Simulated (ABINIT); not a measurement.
# HgS (F-43m) in ABINIT: single point with PBEsol

Aim: the single point of HgS with PBEsol.

Everything below comes from runs of ABINIT 10.8.3 (patched build). Logs are shortened: lines on timing, memory, paths and dates and some standing lists are left out, and cuts for length are marked. The log counts tension as positive stress, the text compression.

## 1. The undisturbed crystal

Symmetry: F-43m, No. 216, cubic system. Conventional cell: a = 5.852 Å, b = 5.852 Å, c = 5.852 Å, α = 90.00°, β = 90.00°, γ = 90.00°. Hg (site symmetry -43m) is surrounded by 4 S at 2.53 Å. S (site symmetry -43m) has 4 Hg at 2.53 Å as nearest neighbours.

Measurements of this composition are mostly on another form, of space group No. 152.

## 2. Single point, PBEsol (cell relaxed)

run.abi reads:

```
pp_dirpath "./"
pseudos "Hg.upf, S.upf"

acell 4.1543162478 4.1543162478 4.1543162478 Angstrom
rprim
     0.0000000000     0.7071067812     0.7071067812
     0.7071067812     0.0000000000     0.7071067812
     0.7071067812     0.7071067812     0.0000000000
ntypat 2
znucl 80 16
natom 2
typat 1 2
xcart
     0.0000000000     0.0000000000     0.0000000000
     8.3267338317     8.3267338317     8.3267338317
chkprim 0
chksymtnons 0
tolsym 1.0e-6

ecut 33.0

kptopt 1
ngkpt 6 6 6
nshiftk 1
shiftk 0.0 0.0 0.0

ixc -116133

nband 17
occopt 3
tsmear 0.05 eV

nstep 100
tolvrs 1.0e-10

iomode 3
prtwf 0
prtden 0
prteig 0
prtebands 0
prtvol 2
```

Potentials or basis: PseudoDojo NC SR PBEsol v0.4.1 standard.

Run with:

```console
$ abinit run.abi > log 2>&1
```

run.abo:

```text
.Version 10.8.3 of ABINIT
 Symmetries : space group F-4 3 m (#216); Bravais cF (face-center cubic)
================================================================================
 Values of the parameters that define the memory need of the present run
     intxc =       0    ionmov =       0      iscf =       7    lmnmax =       7
     lnmax =       7     mgfft =      45  mpssoang =       4    mqgrid =    3001
     natom =       2  nloc_mem =       1    nspden =       1   nspinor =       1
    nsppol =       1      nsym =      24    n1xccc =    2501    ntypat =       2
    occopt =       3   xclevel =       2
       mpw =        3104          nfft =       91125          nkpt =          16
================================================================================
================================================================================

--------------------------------------------------------------------------------
------------- Echo of variables that govern the present computation ------------
--------------------------------------------------------------------------------
 -outvars: echo values of preprocessed input variables --------
            acell      7.8505199488E+00  7.8505199488E+00  7.8505199488E+00 Bohr
              amu      2.00590000E+02  3.20660000E+01
          chkprim           0
      chksymtnons           0
             ecut      3.30000000E+01 Hartree
              ixc     -116133
         kptrlatt        6    0    0      0    6    0      0    0    6
          kptrlen      4.71031197E+01
            natom           2
            nband          17
            ngfft          45      45      45
             nkpt          16
            nstep         100
             nsym          24
           ntypat           2
           occopt           3
           prtden           0
        prtebands           0
           prteig           0
           prtvol           2
            prtwf           0
            rprim      0.0000000000E+00  7.0710678120E-01  7.0710678120E-01
                       7.0710678120E-01  0.0000000000E+00  7.0710678120E-01
                       7.0710678120E-01  7.0710678120E-01  0.0000000000E+00
          spgroup         216
           tolsym      1.00000000E-06
           tolvrs      1.00000000E-10
           tsmear      1.83746611E-03 Hartree
            typat      1  2
           xangst      0.0000000000E+00  0.0000000000E+00  0.0000000000E+00
                       4.4063177851E+00  4.4063177851E+00  4.4063177851E+00
            xcart      0.0000000000E+00  0.0000000000E+00  0.0000000000E+00
                       8.3267338376E+00  8.3267338376E+00  8.3267338376E+00
             xred      0.0000000000E+00  0.0000000000E+00  0.0000000000E+00
[... 189 lines left out ...]
 frms,max,avg= 0.0000000E+00 0.0000000E+00   0.000E+00  0.000E+00  0.000E+00 e/A
 length scales=  7.850519948751  7.850519948751  7.850519948751 bohr
              =  4.154316247800  4.154316247800  4.154316247800 angstroms
 Fermi (or HOMO) energy (hartree) =   0.18186   Average Vxc (hartree)=  -0.36163
 Eigenvalues (hartree) for nkpt=  16  k points:
 kpt#   1, nband= 17, wtk=  0.00463, kpt=  0.0000  0.0000  0.0000 (reduced coord)
  -4.02563   -2.12522   -2.12522   -2.12522   -0.30473   -0.07832   -0.07832   -0.07832
  -0.04539   -0.04539    0.15935    0.18046    0.18046    0.18046    0.39805    0.39805
   0.39805
      occupation numbers for kpt#   1
   2.00000    2.00000    2.00000    2.00000    2.00000    2.00000    2.00000    2.00000
   2.00000    2.00000    1.99999    1.36491    1.36491    1.36491    0.00000    0.00000
   0.00000
 kpt#   2, nband= 17, wtk=  0.03704, kpt=  0.1667  0.0000  0.0000 (reduced coord)
  -4.02563   -2.12523   -2.12522   -2.12522   -0.29993   -0.07641   -0.07606   -0.07606
  -0.04549   -0.04549    0.10692    0.17112    0.17112    0.21610    0.37858    0.41032
   0.41032
      occupation numbers for kpt#   2
   2.00000    2.00000    2.00000    2.00000    2.00000    2.00000    2.00000    2.00000
   2.00000    2.00000    2.00000    1.99424    1.99424    0.00000    0.00000    0.00000
   0.00000
 kpt#   3, nband= 17, wtk=  0.03704, kpt=  0.3333  0.0000  0.0000 (reduced coord)
[... 96 lines left out ...]
  -4.02563   -2.12525   -2.12524   -2.12523   -0.27979   -0.06742   -0.06403   -0.04853
  -0.04626   -0.02650   -0.00438    0.08219    0.11389    0.30381    0.37575    0.41468
   0.48826
      occupation numbers for kpt#  15
   2.00000    2.00000    2.00000    2.00000    2.00000    2.00000    2.00000    2.00000
   2.00000    2.00000    2.00000    2.00000    2.00000    0.00000    0.00000    0.00000
   0.00000
 kpt#  16, nband= 17, wtk=  0.05556, kpt= -0.3333  0.5000  0.1667 (reduced coord)
  -4.02563   -2.12525   -2.12524   -2.12523   -0.27810   -0.06820   -0.05967   -0.05342
  -0.04356   -0.02057   -0.00599    0.08187    0.09538    0.31205    0.34404    0.45923
   0.46977
      occupation numbers for kpt#  16
   2.00000    2.00000    2.00000    2.00000    2.00000    2.00000    2.00000    2.00000
   2.00000    2.00000    2.00000    2.00000    2.00000    0.00000    0.00000    0.00000
   0.00000
 Total charge density [el/Bohr^3]
)     Maximum=    1.7952E+00  at reduced coord.    0.9556    0.9556    0.9778
)Next maximum=    1.7952E+00  at reduced coord.    0.1111    0.9556    0.9778
)     Minimum=    1.4993E-03  at reduced coord.    0.5111    0.4889    0.4889
)Next minimum=    1.4993E-03  at reduced coord.    0.4889    0.5111    0.4889
   Integrated=    2.6000E+01

--- !EnergyTerms
iteration_state     : {dtset: 1, }
comment             : Components of total free energy in Hartree
kinetic             :  5.15048313438621E+01
hartree             :  5.31470013590792E+01
xc                  : -3.05767899897453E+01
Ewald energy        : -9.86940620958777E+01
psp_core            :  2.98234057703626E+00
local_psp           : -1.63435719268258E+02
non_local_psp       :  7.49005036238886E+00
internal            : -1.77582347711515E+02
'-kT*entropy'       : -3.74946321332514E-05
total_energy        : -1.77582385206147E+02
total_energy_eV     : -4.83226287432704E+03
band_energy         : -2.13958949973703E+01
...

 Cartesian components of stress tensor (hartree/bohr^3)
  sigma(1 1)=  5.21341600E-07  sigma(3 2)=  0.00000000E+00
  sigma(2 2)=  5.21341600E-07  sigma(3 1)=  0.00000000E+00
  sigma(3 3)=  5.21341600E-07  sigma(2 1)=  0.00000000E+00

-Cartesian components of stress tensor (GPa)         [Pressure= -1.5338E-02 GPa]
- sigma(1 1)=  1.53383994E-02  sigma(3 2)=  0.00000000E+00
- sigma(2 2)=  1.53383994E-02  sigma(3 1)=  0.00000000E+00
- sigma(3 3)=  1.53383994E-02  sigma(2 1)=  0.00000000E+00

== END DATASET(S) ==============================================================
================================================================================

 -outvars: echo values of variables after computation  --------
            acell      7.8505199488E+00  7.8505199488E+00  7.8505199488E+00 Bohr
           etotal     -1.7758238521E+02
            fcart     -0.0000000000E+00 -0.0000000000E+00 -0.0000000000E+00
                      -0.0000000000E+00 -0.0000000000E+00 -0.0000000000E+00
            rprim      0.0000000000E+00  7.0710678120E-01  7.0710678120E-01
                       7.0710678120E-01  0.0000000000E+00  7.0710678120E-01
                       7.0710678120E-01  7.0710678120E-01  0.0000000000E+00
           strten      5.2134160024E-07  5.2134160023E-07  5.2134160023E-07
                       0.0000000000E+00  0.0000000000E+00  0.0000000000E+00
           xangst      0.0000000000E+00  0.0000000000E+00  0.0000000000E+00
                       4.4063177851E+00  4.4063177851E+00  4.4063177851E+00
             xred      0.0000000000E+00  0.0000000000E+00  0.0000000000E+00
                       7.5000000000E-01  7.5000000000E-01  7.5000000000E-01
 Calculation completed.
```

Run time: 30 s. Hardware: 1 thread of Intel Xeon Platinum 8488C (Sapphire Rapids), shared host; peak memory 0.09 GiB.

Results:

```yaml
Free_energy: -4832.2629 eV
Pressure: 0.0 GPa
Band_gap_on_the_k_mesh: none (metal or under the smearing width)
Valence_electrons_inside_the_program's_atomic_spheres: Hg 16.48; S 3.84
```

Levels at points of the mesh, in eV from the Fermi level:
```
           k point  band 11  band 12  band 13  band 14  band 15  band 16
(0.00, 0.00, 0.00)    -0.61    -0.04    -0.04    -0.04     5.88     5.88
(0.50, 0.00, 0.00)    -5.54    -1.01    -1.01     1.46     6.62     6.62
(0.50, 0.50, 0.00)    -4.90    -2.35    -2.35     3.10     3.27     8.29
```

The run has no spin-orbit coupling, so splittings on Hg are missing.
